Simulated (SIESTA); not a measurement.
**CuPt: equation of state with LDA**

The system is CuPt.

```
Pt Cu
1.0
     1.36230    0.78652    4.24445
    -1.36230    0.78652    4.24445
     0.00000   -1.57305    4.24445
Pt Cu
1 1
Cartesian
  0.0000 0.0000 6.3667
  0.0000 0.0000 0.0000
```

The cell comes from a database or a generator and needn't be the stable form of this composition.

| Quantity | Value |
| --- | --- |
| Program | SIESTA 5.4.2 |
| Task | equation of state |
| Functional | LDA |
| Potentials or basis | PseudoDojo 0.4 standard (LDA files) |
| Basis | DZP (energy shift 0.003 Ry; two zetas on semicore shells) |
| Grid cutoff | 800 Ry |
| Energy shift | 0.003 Ry |
| k mesh | 11 × 11 × 11 |
| Occupations | fermi-dirac, width 0.05 eV |
| Spin | no spin polarisation |

```
Equilibrium volume                        : 13.16 Å³/atom
Bulk modulus at fixed shape and positions : 255 GPa
Pressure derivative of the bulk modulus   : 5.2
```

Energy against volume, from the lowest point:
```tsv
volume (Å³/atom)	energy (meV/atom)
12.825	6.90
13.098	0.00
13.371	2.40
13.644	12.97
13.916	30.71
14.189	54.78
14.462	84.38
```

All runs of the series together: 18 min on 1 thread of Arm Neoverse V1, on a shared host.

Caveat: short orbitals over semicore shells can move pressures by several GPa; the cell was scaled at fixed shape and fractional positions, which overstates the stiffness of a crystal with free parameters, most of all of layers and chains; the basis of atomic orbitals isn't converged, which shifts pressures, moduli and gaps. Spin-orbit coupling is left out, which matters for the levels of Pt.
